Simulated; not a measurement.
CsAu:

```
CELL_PARAMETERS angstrom
4.25800 0.00000 0.00000
0.00000 4.25800 0.00000
0.00000 0.00000 4.25800
ATOMIC_POSITIONS crystal
Au 0.00000 0.00000 0.00000
Cs 0.50000 0.50000 0.50000
```

* Program: an electronic-structure code
* Task: relaxation of cell and atoms
* Functional: PBEsol
* Potentials or basis: all-electron LAPW, scalar-relativistic
* Basis error allowed: 0.001 eV/atom
* k mesh: 6 × 6 × 6
* Occupations: fermi-dirac, width 0.05 eV
* Spin: no spin polarisation

At the start: volume 38.60 Å³/atom.

**Question.** How do energy, volume and symmetry change on relaxing?

**Answer.** Over 5 steps the energy falls by 7.1 meV/atom and the volume is 36.11 Å³/atom (-6.4 %); space group Pm-3m (No. 221, to 0.05 Å).

Step by step:
| step | energy change (eV) | largest force (eV/Å) | volume (Å³) |
| --- | --- | --- | --- |
| 1 | 0.0000 | 0.0000 | 77.20 |
| 2 | -0.0077 | 0.0000 | 75.49 |
| 3 | -0.0141 | 0.0000 | 71.64 |
| 4 | -0.0142 | 0.0000 | 72.22 |
| 5 | -0.0142 | 0.0000 | 72.22 |

Final structure:
```
Au Cs
1.0
     4.16444    0.00000    0.00000
     0.00000    4.16444    0.00000
     0.00000    0.00000    4.16444
Au Cs
1 1
Direct
  0.00000 0.00000 0.00000
  0.50000 0.50000 0.50000
```

The PBEsol cell relaxation behind this (2 atoms in its input) needed 21 s of wall time on one thread of Arm Neoverse V2, with a peak memory of 0.29 GiB. The command was `dft run input.yaml --threads 1 --pin off --max-ram 3072MiB --backend cpu --events-out ev --progress --plain --runs-dir out`. The host was shared with other jobs. The program was a development build.
